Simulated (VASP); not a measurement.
## ScAl in VASP: the effect of functional

The system is ScAl.

```
Sc Al
1.0
     3.37035    0.00000    0.00000
     0.00000    3.37035    0.00000
     0.00000    0.00000    3.37035
Sc Al
1 1
Direct
  0.50000 0.50000 0.50000
  0.00000 0.00000 0.00000
```

The cell comes from a database or a generator and needn't be the stable form of this composition.

Alike in all runs:

| Property | Result |
| --- | --- |
| Program | VASP 6.6.1 |
| Task | relaxation of cell and atoms |
| Cutoff | 600 eV |
| k mesh | 8 × 8 × 8 |
| Occupations | fermi-dirac, width 0.05 eV |
| Spin | no spin polarisation |

Each run relaxes the cell or the atoms first.

| functional | potentials or basis | relaxed volume (Å³/atom) |
| --- | --- | --- |
| LDA | VASP PAW LDA potentials, release 64 (Sc_sv, Al) | ? |
| PBEsol | VASP PAW PBE potentials, release 64 (Sc_sv, Al) | 18.75 |
| RPBE | VASP PAW PBE potentials, release 64 (Sc_sv, Al) | 19.84 |
| revPBE | VASP PAW PBE potentials, release 64 (Sc_sv, Al) | 19.71 |
| BLYP | VASP PAW PBE potentials, release 64 (Sc_sv, Al) | 19.91 |
| AM05 | VASP PAW PBE potentials, release 64 (Sc_sv, Al) | 18.76 |
| PW91 | VASP PAW PBE potentials, release 64 (Sc_sv, Al) | 19.30 |
| r2SCAN | VASP PAW PBE potentials, release 64 (Sc_sv, Al) | 19.21 |
| SCAN | VASP PAW PBE potentials, release 64 (Sc_sv, Al) | 19.02 |
| optB88-vdW | VASP PAW PBE potentials, release 64 (Sc_sv, Al) | 19.14 |
| vdW-DF-cx | VASP PAW PBE potentials, release 64 (Sc_sv, Al) | 18.88 |
| rev-vdW-DF2 | VASP PAW PBE potentials, release 64 (Sc_sv, Al) | 18.99 |

Question: What does the run with functional LDA give?

Answer: Relaxed volume 18.14 Å³/atom.

Caveats: the PAW data sets were made with another functional, which shifts forces and pressure a little (some runs); the relaxation stopped at its first step, so nothing moved (some runs).

Runs at the PBE level aren't shown here.

Timing: 12 timed runs behind this (inputs of 2 atoms) needed 26 s to 3.4 min of wall time each (median 36 s), on one MPI rank of Intel Xeon Platinum 8488C (Sapphire Rapids). Of these: PW91 cell relaxation, 26 s; LDA cell relaxation, 30 s; AM05 cell relaxation, 32 s; BLYP cell relaxation, 47 s; rev-vdW-DF2 cell relaxation, 76 s; SCAN cell relaxation, 3.4 min. Launch command: `mpirun -np 1 vasp_std > vasp.out`. The times give a sense of scale, and aren't a controlled comparison. The hosts were shared with other jobs.
